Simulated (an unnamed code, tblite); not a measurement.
# YSF with GFN1-xTB from a Python script

These are simulated results from tblite 0.8.0, not measurements. The cell began as a database structure and was relaxed with r2SCAN in plane waves (unnamed code). It may be hypothetical. All runs are without spin polarisation.

Space group P4/nmm (No. 129), tetragonal; conventional cell a = 3.777 Å, c = 6.820 Å, 16.22 Å³ an atom. Around Y lie 4 F at 2.44 Å and 5 S at 2.81–2.86 Å; around S lie 5 Y at 2.81–2.86 Å; around F lie 4 Y at 2.44 Å.

tblite solves periodic systems at the zone centre alone, so the script builds a cluster of 3×3×2 conventional cells (108 atoms), which folds in a coarse mesh of k points.

Input script:

```python
import json
from ase import Atoms
from ase.build import make_supercell
from ase.units import Bohr, GPa, Hartree
from tblite.interface import Calculator

atoms = Atoms(['Y', 'Y', 'S', 'S', 'F', 'F'],
              cell=[[3.77712411, 0.0, 0.0], [0.0, 3.77712411, 0.0], [0.0, 0.0, 6.81967093]],
              scaled_positions=[[0.0, 0.5, 0.226974289], [0.5, 0.0, 0.773025711], [0.0, 0.5, 0.645674475], [0.5, 0.0, 0.354325525], [0.0, 0.0, 0.0], [0.5, 0.5, 0.0]],
              pbc=True)
cluster = make_supercell(atoms, [[3, 0, 0], [0, 3, 0], [0, 0, 2]])
calc = Calculator('GFN1-xTB', cluster.numbers, cluster.positions / Bohr, lattice=cluster.cell[:] / Bohr, periodic=cluster.pbc)
calc.set('temperature', 0.02 / Hartree)
calc.set('max-iter', 150)
res = calc.singlepoint()
levels = res.get('orbital-energies') * Hartree
nv = round(res.get('orbital-occupations').sum() / 2)
cells = len(cluster) // len(atoms)
out = {'energy_per_cell': res.get('energy') * Hartree / cells, 'homo': levels[nv - 1], 'lumo': levels[nv],
       'stress': (-res.get('virial') * Hartree / cluster.get_volume() / GPa).tolist(), 'charges': res.get('charges')[:len(atoms)].tolist(), 'electrons': 2 * nv / cells}
json.dump(out, open('results.json', 'w'))
for key, value in out.items():
    print(key, value)
```

Command: `python run.py`.

Output:

```
------------------------------------------------------------
  cycle        total energy    energy error   density error
------------------------------------------------------------
      1     -342.2008900422  -3.4164197E+02   9.0256190E-01
      2     -244.4440503520   9.7756840E+01   1.5934155E+00
      3     -349.8985942415  -1.0545454E+02   6.2811710E-01
      4     -359.1478836784  -9.2492894E+00   2.7989345E-01
      5     -359.6780417896  -5.3015811E-01   2.7346292E-01
      6     -359.9112629767  -2.3322119E-01   1.7864729E-01
      7     -360.4956224656  -5.8435949E-01   1.2414432E-01
      8     -361.5626282500  -1.0670058E+00   5.3414102E-02
      9     -361.5313359274   3.1292323E-02   4.6913096E-02
     10     -361.7166706700  -1.8533474E-01   3.0897392E-02
     11     -361.6983143043   1.8356366E-02   3.0185889E-02
     12     -361.7136289988  -1.5314695E-02   2.5853080E-02
     13     -361.7501458948  -3.6516896E-02   1.9847424E-02
     14     -361.7563978824  -6.2519877E-03   1.6556706E-02
     15     -361.7580416037  -1.6437213E-03   1.4540556E-02
     16     -361.7611686320  -3.1270283E-03   1.2929168E-02
     17     -361.7638953918  -2.7267598E-03   1.0546555E-02
     18     -361.7669543577  -3.0589659E-03   6.8980259E-03
     19     -361.7688158435  -1.8614858E-03   3.2361296E-03
     20     -361.7689632469  -1.4740348E-04   2.9639307E-03
     21     -361.7691600501  -1.9680316E-04   2.2925242E-03
     22     -361.7693632545  -2.0320442E-04   1.1496911E-03
     23     -361.7694280114  -6.4756827E-05   3.9441905E-04
     24     -361.7694362519  -8.2405670E-06   1.0558800E-04
     25     -361.7694366465  -3.9457535E-07   6.0178842E-05
     26     -361.7694367637  -1.1716247E-07   3.9954909E-05
     27     -361.7694368054  -4.1766612E-08   2.7296809E-05
     28     -361.7694368444  -3.8996745E-08   1.6483330E-05
------------------------------------------------------------

energy_per_cell -546.9026554328697
homo -12.833897645993583
lumo -12.833897645993563
stress [[3.7374347905289684, -5.969271110724385e-06, 7.671041263607235e-06], [-5.969271110699654e-06, 3.737434790528231, -7.671041222386466e-06], [7.671041263868468e-06, -7.671041222329642e-06, 4.13690052684052]]
charges [0.6923701087255738, 0.692354392453894, -0.2735328972753289, -0.2735298387453326, -0.4187806566033707, -0.41877623011902076]
electrons 32.0
```

The cycle table is in hartree for the whole cluster, and the lines after it are in eV (the energy for one cell). The printed stress is in GPa and positive in compression, and the pressure is its mean diagonal.

GFN1-xTB gives no gap at the points read. On the same cell, plane-wave PBE (unnamed code, 8×8×4 k points and the special points) gives a gap of 1.35 eV and r2SCAN a gap of 1.77 eV; on shared hosts these took about 7.2 and 20 core-seconds on the 6-atom cell. Semilocal gaps usually lie below measured ones. This method closes a gap that PBE finds, a failure in kind.

The same script was run on cells scaled at fixed shape and fractional coordinates:

```tsv
volume (Å³/atom)	energy (meV/atom)	pressure (GPa, positive in compression)	gap (eV)
14.27	97.2	12.95	0.00
15.24	34.9	7.79	0.00
16.22	0.0	3.87	0.00
17.19	-13.8	0.80	0.00
18.16	-10.9	-1.67	0.00
```

A Birch-Murnaghan fit puts the minimum at 17.48 Å³/atom, 7.8 % above the given cell, with a bulk modulus of 45.5 GPa at fixed shape.

xTB was fitted mostly to molecules, and a small cluster samples few k points, so gaps, pressures and kinks along a curve can be far from a solid's.

Spin-orbit coupling is left out.
